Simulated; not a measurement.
# BeS with fluorine replacing S: gradients before and after relaxing the atoms

Start: a supercell of BeS (zinc blende type, F-43m) built from a computed structure from the Materials Project (it need not be an observed phase), with all atoms left at the host's positions.

Space group F-43m (No. 216); a = 14.6109 Å.

```csv
site,Wyckoff,site symmetry,x,y,z
Be1,16e,.3m,0.4167,0.0833,0.4167
Be3,24g,2.mm,0.7500,0.0833,0.7500
Be5,48h,..m,0.7500,0.9167,0.5833
Be14,4d,-43m,0.7500,0.7500,0.7500
Be18,16e,.3m,0.0833,0.5833,0.9167
F,4a,-43m,0.5000,0.0000,0.5000
S29,48h,..m,0.6667,0.0000,0.6667
S32,16e,.3m,0.8333,0.8333,0.6667
S36,16e,.3m,0.1667,0.6667,0.8333
S42,24f,2.mm,0.0000,0.6667,0.0000
```

One atom of each set is listed; the run and its k-mesh use a cell of 54 atoms with edges of 10.33, 10.33, 10.33 Å.

The numbers come from a DFT calculation (PBE, plane waves and PAW, scalar-relativistic, 420 eV cutoff, Γ-centred 2×2×2 k-points, Fermi–Dirac smearing 0.01 eV, cell charge +1).

The largest force at the start is 0.50 eV/Å. Relaxing the ions at fixed cell moves them by 0.052 Å at most (atom 2, Be) and 0.020 Å rms.

```
site  moved (Å)            first shell before             first shell after  V_zz before (10²¹ V/m²)  η before
 Be1      0.052  1 F at 2.11 Å, 3 S at 2.11 Å  3 S at 2.08 Å, 1 F at 2.16 Å                     0.79      0.00
 Be3      0.014                 4 S at 2.11 Å            4 S at 2.10–2.14 Å                   -0.058      0.47
 Be5      0.014                 4 S at 2.11 Å            4 S at 2.10–2.11 Å                   -0.035      0.81
   F      0.000                4 Be at 2.11 Å                4 Be at 2.16 Å                     0.00         –
 S29      0.025                4 Be at 2.11 Å           4 Be at 2.08–2.14 Å                     2.02      0.22
 S32      0.001                4 Be at 2.11 Å                4 Be at 2.11 Å                    -0.36      0.00
 S36      0.004                4 Be at 2.11 Å           4 Be at 2.10–2.11 Å                    -0.39      0.00
 S42      0.002                4 Be at 2.11 Å           4 Be at 2.10–2.11 Å                    -0.17      0.07
```

Question: What are V_zz and η after the relaxation?

Answer: 

| site | V_zz after | η after | change of V_zz |
| --- | --- | --- | --- |
| Be1 | 0.85 | 0.00 | +0.06 |
| Be3 | -0.087 | 0.53 | -0.03 |
| Be5 | 0.053 | 0.77 | – |
| F | 0.00 | – | 0.00 |
| S29 | 1.46 | 0.34 | -0.56 |
| S32 | -0.25 | 0.00 | +0.11 |
| S36 | -0.21 | 0.00 | +0.18 |
| S42 | 0.073 | 0.62 | – |

The largest change of V_zz along a kept axis is on S29, from 2.02 to 1.46. In per cent, |V_zz| changes by +7 on Be, -28 on S (all sites that start above 0.5). On S42, Be5 the largest principal value lies along another axis in the second run, so the two V_zz can't be compared directly. Other sites with |V_zz| of 0.02 or less aren't listed.

The defect repeats with the cell of 54 atoms, so it feels its images: sites between two images don't show the values beside a lone defect, and zeros or small values of η there can come from the images' arrangement. A uniform background compensates the cell's charge.
Before: The neighbours have not yet relaxed around the defect (largest force 0.50 eV/Å), so a real crystal will differ.
After: The relaxation keeps the site symmetry -43m of the start, so the impurity can't leave its site; a start off the site could end lower.

Timing: of two timed runs behind this (inputs of 54 atoms), the shorter took 28 s of wall time and the longer 67 s, on one thread of Intel Xeon Platinum 8488C (Sapphire Rapids). Launch command: `dft run input.yaml --threads 1 --pin off --max-ram 3072MiB --backend cpu --events-out ev --progress --plain --runs-dir out`. The machines were shared, and the program was a development build.
